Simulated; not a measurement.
Space group Pm-3m (No. 221). a = 3.081 Å, b = 3.081 Å, c = 3.081 Å, α = 90.00°, β = 90.00°, γ = 90.00°
```
atom site symmetry x y z
  Ti    1b m-3m  0.5000  0.5000  0.5000
  Ru    1a m-3m  0.0000  0.0000  0.0000
```

Equation of state of this TiRu structure (not necessarily the ground state), with shape and atoms relaxed at each volume where symmetry leaves them free. It has no gap at any of these volumes. These are results of an electronic-structure code, DFT PBE, scalar-relativistic, plane waves, PAW, not measurements.

Cutoff 420 eV; k points 14×14×14 on the computed 2-atom cell (Γ-centred); Gaussian smearing, width 0.10 eV; no spin polarisation.

```tsv
V (Å³/atom)	E − E(largest V) (meV/atom)	P (GPa)
12.873	94.61	36.07
13.312	11.40	24.86
13.750	-43.33	15.23
14.189	-73.50	7.00
14.628	-82.77	-0.01
15.067	-74.31	-5.96
15.506	-50.83	-11.01
16.091	0.00	-16.60
```

Q: Fit a third-order Birch–Murnaghan equation to E(V).

A: V0 = 14.63 Å³/atom, B0 = 215 GPa, B0' = 4.4.

Timing: 8 of the runs behind this (inputs of 2 atoms) took 2.3 to 22 s of wall time each (median 3.1 s), on one thread of Intel Xeon Platinum 8259CL (Skylake/Cascade Lake), where recorded. Some hosts were shared with other jobs. The program was a development build.
